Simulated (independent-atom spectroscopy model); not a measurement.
## KTiPSe₅: microprobe k-ratios

Material: KTiPSe₅, density 3.691 g/cm³ (from a DFT-relaxed cell). Simulated microprobe data: single-scattering Monte Carlo (8000 tracks, Dirac elastic cross sections, Joy-Luo stopping), k-ratios against notional pure-element standards, absorption on the way out, no fluorescence or Coster-Kronig feeding. H to Be give no line.

Beam 10 keV at normal incidence, take-off angle 52.5°.

| line | mass share (%) | k-ratio | k / mass fraction | escaping fraction | mean depth (nm) |
| --- | --- | --- | --- | --- | --- |
| K Kα | 7.6 | 0.0835 | 1.10 | 0.93 | 210 |
| Ti Kα | 9.3 | 0.0988 | 1.06 | 0.97 | 180 |
| P Kα | 6.0 | 0.0566 | 0.94 | 0.77 | 230 |
| Se Lα | 77.0 | 0.724 | 0.94 | 0.87 | 240 |

Run: 0.50 s of CPU time on 1 thread of Intel(R) Xeon(R) Processor @ 2.60GHz (shared host), peak memory 0.87 GiB. The time includes the standards where they had not yet been cached.
